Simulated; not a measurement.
Debugging a calculation of HgTe

Intended: HgTe, PBE, plane waves and PAW. The input:

```yaml
crystal:
  lattice:
    - [4.6554375016, 0.0, 0.0]
    - [-2.3277187508, 4.0317271421, 0.0]
    - [0.0, 0.0, 10.42318864]
  atoms:
    - { symbol: Hg, position: [0.31614153, 0.31614153, 0.0] }
    - { symbol: Hg, position: [0.0, 0.68385847, 0.6666666667] }
    - { symbol: Hg, position: [0.68385847, 0.0, 0.3333333333] }
    - { symbol: Te, position: [0.48557095, 0.48557095, 0.5] }
    - { symbol: Te, position: [0.0, 0.51442905, 0.1666666667] }
    - { symbol: Te, position: [0.51442905, 0.0, 0.8333333333] }
basis:
  ecutwfc: 420
kpoints:
  mp_grid: { grid: [6, 6, 4] }
hamiltonian:
  xc: pbe96
scf:
  occupations: { method: gaussian, width: 0.02 }
output:
  forces: true
  stress: true
  eigenvalues: true
```

Command:

```bash
dft run input.yaml --threads 1 --pin off --max-ram 2560MiB --backend cpu --events-out ev --progress --plain --runs-dir out
```

From the log:

```text
Error: YAML parse error: error: line 18 column 7: hamiltonian.xc: unknown variant `pbe96`, expected one of `lda`, `lda-pw`, `pw92`, `pbe`, `pbesol`, `rpbe`, `revpbe`, `blyp`, `pbe0`, `revpbe0`, `b3lyp`, `b3lyp5`, `hse06`, `wpbeh`, `hiss`, `lc_wpbe`, `cam_b3lyp`, `hf`, `r2scan`, `r2scanh`, `r2scan0`, `r2scan50`
  --> <input>:18:7
   |
16 |   mp_grid: { grid: [6, 6, 4] }
17 | hamiltonian:
18 |   xc: pbe96
   |       ^ hamiltonian.xc: unknown variant `pbe96`, expected one of `lda`, `lda-pw`, `pw92`, `pbe`, `pbesol`, `rpbe`, `revpbe`, `blyp`, `pbe0`, `revpbe0`, `b3lyp`, `b3lyp5`, `hse06`, `wpbeh`, `hiss`, `lc_wpbe`, `cam_b3lyp`, `hf`, `r2scan`, `r2scanh`, `r2scan0`, `r2scan50`
19 | scf:
20 |   occupations: { method: gaussian, width: 0.02 }
   |
```

Problem. Why did this happen?

Solution. The fault is a functional's name that the program doesn't know. The name isn't in the program's list. The cure is a listed name.

The change to the input:

```diff
 hamiltonian:
-  xc: pbe96
+  xc: pbe
```

The mended run converges, with a gap on the mesh of 0.65 eV, a pressure of 1.05 GPa.

The mended run took 78 s on 1 thread of AMD EPYC (Zen 3), with other jobs on the host, peak memory 0.54 GiB.

This form isn't the usual stable structure of the compound.